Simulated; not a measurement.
The system is LaSe.

```
La Se
1.0
     0.00000    3.03000    3.03000
     3.03000    0.00000    3.03000
     3.03000    3.03000    0.00000
La Se
1 1
Direct
  0.00000 0.00000 0.00000
  0.50000 0.50000 0.50000
```

Program: an electronic-structure code. Alike in all runs: potentials or basis all-electron LAPW, scalar-relativistic; no spin polarisation; cell as given.

Problem. Order these runs on this cell by their pressure, lowest first.
A. level PBEsol; k mesh 8 × 8 × 8; cutoff (eV) 173; smearing fermi-dirac 0.05 eV; basis error allowed 0.001 eV/atom; mesh quality not flagged
B. level LDA; k mesh 6 × 6 × 6; cutoff (eV) 172; smearing fermi-dirac 0.05 eV; basis error allowed 0.001 eV/atom; mesh quality coarse
C. level PBE; k mesh 3 × 3 × 3; cutoff (eV) 158; smearing fermi-dirac 0.04 eV; basis error allowed 0.002 eV/atom; mesh quality coarse

Solution. B (-3.2 GPa), A (-1.4 GPa), C (2.3 GPa).

Caveats: some runs use coarse meshes; the k mesh is thin for a metal, which can move the energy by tens of meV per atom (some runs).

Wall times with 2 atoms in the input: PBE single point, 1.5 s on 2 threads of Arm Neoverse V1; LDA band structure, 6.4 s on 2 threads of Arm Neoverse V2; PBEsol band structure, 8.1 s on 2 threads of Arm Neoverse V1. This isn't a like-for-like benchmark. The hosts were shared, and the program was a development build.
